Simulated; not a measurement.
# Ni₃Sb: levels along high-symmetry lines

```yaml
crystal:
  lattice:
    - [0.00000, 2.93205, 2.93205]
    - [2.93205, 0.00000, 2.93205]
    - [2.93205, 2.93205, 0.00000]
  atoms:
    - { symbol: Ni, position: [0.50000, 0.50000, 0.50000] }
    - { symbol: Ni, position: [0.25000, 0.25000, 0.25000] }
    - { symbol: Ni, position: [0.75000, 0.75000, 0.75000] }
    - { symbol: Sb, position: [0.00000, 0.00000, 0.00000] }
```

Atom numbers follow the list: Ni1, Ni2, Ni3, Sb4.

Structure from Materials Project entry mp-10260 (possibly hypothetical), not relaxed further.

Spin polarisation is left out, and whether a magnetic state lies lower isn't shown here.

Spin–orbit coupling is left out, though it moves levels of the heavy atoms by tenths of an eV or more.

All numbers below come from an electronic-structure code, DFT, PBE, all-electron LAPW, scalar-relativistic.

Numerical set-up: a Γ-centred 11×11×11 k mesh, Fermi–Dirac smearing of 0.05 eV, basis error target 1 meV/atom, no spin polarisation.

Points in fractions of the reciprocal vectors of this cell: Γ (0, 0, 0), X (0.5, 0, 0.5), U (0.625, 0.25, 0.625), K (0.375, 0.375, 0.75), L (0.5, 0.5, 0.5), W (0.5, 0.25, 0.75). The path joins them by straight lines in the order Γ–X–U–K–Γ–L–W–X; legs that retrace an earlier one aren't tabulated. Energies are in eV from the Fermi level.

**Question.** List the levels at W between -20 and 6 eV.

**Answer.** -10.58, -6.32 (×2), -5.28, -3.51, -2.76 (×2), -2.46, -2.20 (×2), -1.96, -1.63, -1.00, -0.95, -0.89 (×2), -0.68 (×2), -0.47, 4.62, 5.15, 5.90 (×2).

**Question.** List the levels at U between -20 and 6 eV.

**Answer.** -10.65, -6.81, -6.15, -4.27, -3.88, -2.79, -2.74, -2.43, -2.27, -2.14, -2.01, -1.68, -1.12, -1.05, -0.77, -0.71, -0.60, -0.53, -0.43, 2.43, 5.23.

**Question.** List the levels at K between -20 and 6 eV.

**Answer.** -10.65, -6.81, -6.15, -4.27, -3.88, -2.79, -2.74, -2.43, -2.27, -2.14, -2.01, -1.68, -1.12, -1.05, -0.77, -0.71, -0.60, -0.53, -0.43, 2.43, 5.23.

**Question.** What is the band gap?

**Answer.** none: with an odd electron count and no spin polarisation the bands can't all be full, a metal in this set-up (spin order or a larger cell could open a gap).

The run behind this (4 atoms in its input) took 2.1 min (wall time) on one thread (processor not recorded). The command was `dft run input.yaml --threads 1 --pin off --max-ram 3072MiB --backend cpu --events-out ev --progress --plain --runs-dir out`. The program was a development build.
